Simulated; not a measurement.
Structures of RbHS: which is lowest?

Plane-wave DFT with scalar-relativistic PAW potentials, cutoff 420 eV, Γ-centred meshes chosen by cell and gap, Gaussian smearing with energies taken to zero width. Every cell was relaxed (cell and atoms) in a run of its own, within the symmetry of its start. Functional: PBE.

Relaxed structures (starts from databases or built by putting these elements on another compound's sites):
A. Amm2, 3 atoms in the computed cell, a = 3.320 Å, b = 6.166 Å, c = 6.275 Å; sites (symmetry × multiplicity) Rb mm2 × 2, H mm2 × 2, S mm2 × 2; start: database
B. P6_3mc, 6 atoms in the computed cell, a = 3.720 Å, c = 10.898 Å; sites (symmetry × multiplicity) Rb 3m. × 2, H 3m. × 2, S 3m. × 2; start: built

Task: Rank them by energy. Could pressure change the order?

Result:
```tsv
structure	group	E − E(lowest) (meV/atom)	V (Å³/atom)	gap on mesh (eV)
A	Amm2	0.0	21.41	1.50
B	P6_3mc	513	21.77	0.09
```

A is lowest, 513 meV/atom under B. The lowest is also the densest of these, so pressure wouldn't bring one of the others in at first order. Other structures may lie lower than all of these, and vibrations aren't counted.

Of two timed runs behind this (PBE cell relaxation; inputs of 3 to 6 atoms), the shorter took 81 s of wall time and the longer 87 s, on one thread of Arm Neoverse V2 or Intel Xeon at 2.5 GHz (Skylake/Cascade Lake). The hosts were shared, and the program was a development build.
